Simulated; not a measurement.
**CdO: how the settings move a single-point run**

Aim: see which settings change the result for CdO, by how much, and at what cost.

Program: an electronic-structure code. Level of theory: reference: DFT, PBE, all-electron PAW with datasets made for the crystal, scalar-relativistic. These are calculated values, not measurements.

2 further runs of the same task are left out: 2 that didn't finish.

## 1. The system as given

The structure is tetragonal, space group I4mm (No. 107). The conventional cell has a = 3.339 Å, b = 3.339 Å, c = 4.722 Å, α = 90.00°, β = 90.00°, γ = 90.00°. Around Cd (site symmetry 4mm) lie 6 O at 2.24 to 2.48 Å. O (site symmetry 4mm) has 6 Cd at 2.24 to 2.48 Å as nearest neighbours.

As a file:

```
Cd O
1.0
     0.00000    2.36099    2.36099
     2.36099    0.00000    2.36099
     2.36099    2.36099    0.00000
Cd O
1 1
Cartesian
  0.0000 0.0000 0.0000
  2.4810 2.3610 2.3610
```

## 2. The reference run

input.yaml

```yaml
crystal:
  lattice:
    - [0.0, 2.3609927699, 2.3609927699]
    - [2.3609927699, 0.0, 2.3609927699]
    - [2.3609927699, 2.3609927699, 0.0]
  atoms:
    - { symbol: Cd, position: [0.0, 0.0, 0.0] }
    - { symbol: O, position: [0.4745869616, 0.5254130384, 0.5254130384] }
kpoints:
  mp_grid: { grid: [13, 13, 13] }
scf:
  occupations: { method: fermi_dirac, width: 0.05 }
hamiltonian:
  xc: pbe
  pseudopotentials: { kind: all_electron, datasets: crystal }
output:
  forces: true
  stress: true
  eigenvalues: true
  efg: { contact_densities: true }
```

Started as:

```console
$ dft run input.yaml --threads 1 --pin off --max-ram 2048MiB --backend cpu --events-out ev --progress --plain --runs-dir out
```

## 3. Variant: occupations.method gaussian, occupations.width 0.025, dispersion d3bj, xc_grid 4

Edit input.yaml of step 2 so:

```diff
@@ -11,3 +11,3 @@
 scf:
-  occupations: { method: fermi_dirac, width: 0.05 }
+  occupations: { method: gaussian, width: 0.025 }
 hamiltonian:
@@ -15,2 +15,3 @@
   pseudopotentials: { kind: all_electron, datasets: crystal }
+  dispersion: d3bj
 output:
@@ -20 +21,3 @@
   efg: { contact_densities: true }
+basis:
+  xc_grid: 4
```

Q: Predict the outcome of this session. Wanted: for each run, ending; energy change; pressure; gap; force.

As calculated:

```tsv
run	ending	energy change	pressure (GPa)	gap (eV)	force (eV/Å)	cycles	time
reference	converged	0	4.7	0.00	0.44	9	35 s
1: occupations.method gaussian, occupations.width 0.025, dispersion d3bj, xc_grid 4	converged	-289.8 meV/atom (σ→0) (offset of the dispersion model)	1.2	0.00	0.44	9	35 s
```

Residual by cycle in the longest SCF loop of each run; runs are numbered as in the table. The quantity is the density residual dr2, in eV.

```tsv
cycle	reference	run 1
1	6.84	6.84
2	3.85	3.85
3	0.082	0.082
4	0.0111	0.011
5	0.00153	0.00152
6	1.6e-5	1.6e-5
7	1.5e-6	1.5e-6
8	1.4e-7	1.4e-7
9	2.9e-9	3.1e-9
```

**Reading.** The energy moves by -289.8 meV/atom, nearly all of it the dispersion term itself (-289.8 meV/atom); that offset belongs to the model and is no gain or loss of stability; the pressure goes from 4.7 to 1.2 GPa. Semilocal functionals close small gaps, so the missing gap need not be the real solid's.

Timing: two timed runs behind this (inputs of 2 atoms) needed 35 s of wall time each, on one thread of Arm Neoverse V1. The hosts were shared, and the program was a development build.
